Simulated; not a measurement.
**SrAl2Si2: one candidate structure**

Aim: relax SrAl2Si2 from this start, structure listed in a database for this formula (P-3m1, No. 164), and see where it ends.

Program: an electronic-structure code. Level of theory: DFT PBE, scalar-relativistic, plane waves, PAW. These are calculated values, not measurements.

### Step 1. The structure to begin with

It takes space group P-3m1 (No. 164, trigonal). The conventional cell has a = 4.190 Å, b = 4.190 Å, c = 7.439 Å, α = 90.00°, β = 90.00°, γ = 120.00°. Sr (site symmetry -3m) has 6 Si at 3.18 Å in its first shell of neighbours. Around Al (site symmetry 3m) lie 4 Si at 2.53 to 2.57 Å. Around Si (site symmetry 3m) lie 4 Al at 2.53 to 2.57 Å and 3 Sr at 3.18 Å.

Coordinates:

```xyz
5
Lattice="4.1904 0.0000 0.0000 -2.0952 3.6290 0.0000 0.0000 0.0000 7.4392" Properties=species:S:1:pos:R:3 pbc="T T T"
Sr    0.0000    0.0000    0.0000
Al    2.0952    1.2097    2.7964
Al    0.0000    2.4193    4.6428
Si    2.0952    1.2097    5.3706
Si    0.0000    2.4193    2.0686
```

### Step 2. Probe: one point at the start

Input file input.yaml:

```yaml
crystal:
  lattice:
    - [4.1903851104, 0.0, 0.0]
    - [-2.0951925552, 3.6289799572, 0.0]
    - [0.0, 0.0, 7.43921561]
  atoms:
    - { symbol: Sr, position: [0.0, 0.0, 0.0] }
    - { symbol: Al, position: [0.66666667, 0.33333333, 0.37590443] }
    - { symbol: Al, position: [0.33333333, 0.66666667, 0.62409557] }
    - { symbol: Si, position: [0.66666667, 0.33333333, 0.72193735] }
    - { symbol: Si, position: [0.33333333, 0.66666667, 0.27806265] }
basis:
  ecutwfc: 420
kpoints:
  mp_grid: { grid: [6, 6, 4] }
hamiltonian:
  xc: pbe
scf:
  occupations: { method: gaussian, width: 0.1 }
  lower_state_search: "off"
output:
  forces: true
  stress: true
  eigenvalues: true
```

The run is started by

```
dft run input.yaml --threads 1 --pin off --max-ram 2560MiB --backend cpu --events-out ev --progress --plain --runs-dir out
```

What it wrote (excerpt; [...] marks lines left out):

```text
[...]
SCF converged after 6 iterations
Free energy (F): -5892.314518 eV
[...]
E sigma→0 (E₀):  -5892.312368 eV
Entropy (-TS):   -0.004299 eV (-0.860 meV/atom)
Fermi energy:    6.827296 eV
[...]
--- Forces (eV/Å), atoms counted from 1 ---
  atom   1  Sr     0.00000000    -0.00000000     0.00000000
  atom   2  Al    -0.00000000     0.00000000    -0.05162700
  atom   3  Al    -0.00000000    -0.00000000     0.05162700
  atom   4  Si     0.00000000     0.00000000     0.12523496
  atom   5  Si    -0.00000000    -0.00000000    -0.12523496
[...]
--- Stress (GPa, compression-positive) ---
        0.692966       0.000000      -0.000000
       -0.000000       0.692966      -0.000000
       -0.000000      -0.000000       0.455195
  P = ⅓ Tr σ = 0.6137 GPa (6.137 kbar)
--- Band table (eV; the first three rows and the last of 24) ---
  k-point 0: bands = ["-28.3637", "-10.4883", "-10.3351", "-10.3351", "-3.4339", "-1.2184", "2.1064", "5.5947", "5.5947", "6.6902", "7.1576", "7.1576", "7.7458", "8.0105", "9.2190", "9.2190", "9.5652"]
[...]
```

Run time: 3.3 s. Hardware: 1 thread of Arm Neoverse V1, shared host; peak memory 0.35 GiB.

From the probe: pressure 0.6 GPa, largest force 0.13 eV/Å, gap on this mesh none (metal). The gap decides the next run's mesh: 12×12×6 points.

### Step 3. The relaxation

Edit input.yaml of step 2 so:

```diff
@@ -14,3 +14,3 @@
 kpoints:
-  mp_grid: { grid: [6, 6, 4] }
+  mp_grid: { grid: [12, 12, 6] }
 hamiltonian:
@@ -19,3 +19,2 @@
   occupations: { method: gaussian, width: 0.1 }
-  lower_state_search: "off"
 output:
@@ -24 +23,6 @@
   eigenvalues: true
+relax:
+  adjacent_minimum: "off"
+  f_tol: 0.01
+  max_steps: 80
+  cell: { stress_tol: 0.05 }
```

The run is started by

```
dft run input.yaml --threads 1 --pin off --max-ram 2560MiB --backend cpu --events-out ev --progress --plain --runs-dir out
```

What it wrote (excerpt; [...] marks lines left out):

```text
Warning: RAYON_NUM_THREADS=1 ignored (pool sized by the plan → 1); use --threads N
[...]
Pseudopotentials: kind: paw
Pseudopotential: Sr, paw, valence charge 10, recommended cutoff 420 eV (normal), Sr.paw
Pseudopotential: Al, paw, valence charge 3, recommended cutoff 420 eV (normal), Al.paw
Pseudopotential: Si, paw, valence charge 4, recommended cutoff 420 eV (normal), Si.paw
Functional definition: PBE
[...]
Crystal: 5 atoms, lattice volume = 113.127 Å³
Basis set: ecut = 420 eV, 2179 PW (Γ), exchange–correlation on 60×60×100 points (8 copies of the dense FFT grid, shifted against one another)
Bands: 17, of which v1, the nominal top of the filled ones, is band 12 counted from 1 (11 counted from 0)
Symmetry: 12 space group operations
Space group: P-3m1 (ITA 164), of the structure as read, at distance tolerance 4.8e-5 Å
k-points: 100 of 864
[...]
  k-point 0: bands = ["-28.4130", "-10.5411", "-10.3872", "-10.3872", "-3.4337", "-1.2615", "2.0585", "5.5310", "5.5310", "6.6494", "7.0683", "7.0683", "7.6178", "7.9838", "9.1204", "9.1204", "9.4886"]
[...]
--- Relaxed structure (3 steps of the walk, 3 accepted, 1 SCFs on fresh bases) ---
  F+E_penalty+E_count = -5892.33895411 eV   max|allowed force component| = 9.883e-4 eV/Å   (the final SCF, on the basis selected at the relaxed cell)
  cell:  # Å, volume = 113.9003 Å³
    - [4.20649294792238, 0.0, 0.0]
    - [-2.10324647396119, 3.642929753740873, -3.853646759613352e-33]
    - [0.0, -7.899770587732154e-33, 7.4328230000820055]
  atoms:
    - { symbol: Sr, position: [-7.770109439725583e-36, 2.122833376970086e-35, 5.829658551786507e-21] }
    - { symbol: Al, position: [0.6666666666666666, 0.3333333333333333, 0.37431905367813995] }
    - { symbol: Al, position: [0.3333333333333333, 0.6666666666666666, 0.62568094632186] }
    - { symbol: Si, position: [0.6666666666666666, 0.3333333333333333, 0.7239371534855608] }
    - { symbol: Si, position: [0.3333333333333333, 0.6666666666666666, 0.2760628465144391] }
```

Wall time 51 s (1 thread of Arm Neoverse V1, shared host); peak memory 0.47 GiB.

The steps of the relaxation:

```
step  energy from step 1 (eV/cell)  largest force component (eV/Å)  pressure (GPa)  volume (Å³)
   1                        0.0000                          0.1595            0.63       113.13
   2                       -0.0046                          0.0050            0.04       113.80
   3                       -0.0046                          0.0010            0.00       113.90
   4                       -0.0047                          0.0010            0.00       113.90
```

Step 1 is the start. Step 4 repeats the geometry before it on a plane-wave basis chosen anew for that cell, so its energy need not be comparable with the rows above.

|  | before | after | change |
| --- | --- | --- | --- |
| a (Å) | 4.190 | 4.206 | +0.4 % |
| b (Å) | 4.190 | 4.206 | +0.4 % |
| c (Å) | 7.439 | 7.433 | -0.1 % |
| volume (Å³/atom) | 22.63 | 22.78 | +0.7 % |
| shortest distance (Å) | 2.526 | 2.536 | +0.4 % |
| space group (0.01 Å) | P-3m1 | P-3m1 | same |

The run keeps the 12 symmetry operations of the start, so it could not have lowered the symmetry.

### Step 4. Changing settings: accuracy medium

Input file input.yaml:

```yaml
crystal:
  lattice:
    - [4.2064929479, 0.0, 0.0]
    - [-2.103246474, 3.6429297537, 0.0]
    - [0.0, 0.0, 7.4328230001]
  atoms:
    - { symbol: Sr, position: [0.0, 0.0, 0.0] }
    - { symbol: Al, position: [0.6666666667, 0.3333333333, 0.3743190537] }
    - { symbol: Al, position: [0.3333333333, 0.6666666667, 0.6256809463] }
    - { symbol: Si, position: [0.6666666667, 0.3333333333, 0.7239371535] }
    - { symbol: Si, position: [0.3333333333, 0.6666666667, 0.2760628465] }
basis:
  ecutwfc: 420
kpoints:
  mp_grid: { grid: [12, 12, 6] }
hamiltonian:
  xc: pbe
scf:
  occupations: { method: gaussian, width: 0.1 }
output:
  forces: true
  eigenvalues: true
  stress: true
accuracy: medium
```

The run is started by

```
dft run input.yaml --threads 1 --pin off --max-ram 2560MiB --backend cpu --events-out ev --progress --plain --runs-dir out
```

What it wrote (excerpt; [...] marks lines left out):

```text
Warning: RAYON_NUM_THREADS=1 ignored (pool sized by the plan → 1); use --threads N
[...]
Pseudopotentials: kind: paw
Pseudopotential: Sr, paw, valence charge 10, recommended cutoff 420 eV (normal), Sr.paw
Pseudopotential: Al, paw, valence charge 3, recommended cutoff 420 eV (normal), Al.paw
Pseudopotential: Si, paw, valence charge 4, recommended cutoff 420 eV (normal), Si.paw
Functional definition: PBE
[...]
Crystal: 5 atoms, lattice volume = 113.900 Å³
Basis set: ecut = 420 eV, 2251 PW (Γ), exchange–correlation on 60×60×100 points (8 copies of the dense FFT grid, shifted against one another)
Bands: 17, of which v1, the nominal top of the filled ones, is band 12 counted from 1 (11 counted from 0)
Symmetry: 12 space group operations
Space group: P-3m1 (ITA 164), of the structure as read, at distance tolerance 4.8e-5 Å
k-points: 100 of 864
[...]
SCF converged after 7 iterations
Free energy (F): -5892.338954 eV
[...]
E sigma→0 (E₀):  -5892.337557 eV
Entropy (-TS):   -0.002795 eV (-0.559 meV/atom)
Fermi energy:    6.810563 eV
[...]
--- Forces (eV/Å), atoms counted from 1 ---
  atom   1  Sr     0.00000000     0.00000000     0.00000000
  atom   2  Al     0.00000000    -0.00000000    -0.00060208
  atom   3  Al    -0.00000000     0.00000000     0.00060208
  atom   4  Si     0.00000000    -0.00000000     0.00086609
  atom   5  Si    -0.00000000     0.00000000    -0.00086609
[...]
--- Stress (GPa, compression-positive) ---
       -0.005046      -0.000000       0.000000
       -0.000000      -0.005046       0.000000
        0.000000       0.000000       0.012890
  P = ⅓ Tr σ = 0.0009 GPa (0.009 kbar)
--- Band table (eV; the first three rows and the last of 100) ---
  k-point 0: bands = ["-28.4128", "-10.5409", "-10.3870", "-10.3870", "-3.4338", "-1.2616", "2.0585", "5.5310", "5.5310", "6.6493", "7.0683", "7.0683", "7.6178", "7.9838", "9.1205", "9.1205", "9.4886"]
[...]
```

Run time: 12 s. Hardware: 1 thread of Arm Neoverse V1, shared host; peak memory 0.44 GiB.

```
    run     ending  energy change  pressure (GPa)  gap (eV)  force (eV/Å)  cycles  time
 step 3  converged              0             0.0      0.00          0.00       -  51 s
variant  converged   0.0 meV/atom             0.0      0.00          0.00       7  12 s
```

The changed input (accuracy level) leaves the energy the same to the digits printed.

### Step 5. Results

Formation energies count from the elements, computed with the same settings in runs not shown here.

| quantity | value |
| --- | --- |
| cell | a = 4.206 Å, b = 4.206 Å, c = 7.433 Å, α = 90.00°, β = 90.00°, γ = 120.00° |
| space group | P-3m1 (No. 164) |
| volume | 22.78 Å³/atom |
| gap on the mesh | none (metal) |
| formation energy from the elements | -0.298 eV/atom |

In words: The space group stayed P-3m1, and from the first guess the volume went from 22.63 to 22.78 Å³/atom. With -0.30 eV/atom it lies under the elements, which doesn't yet make it stable against other compounds of them.
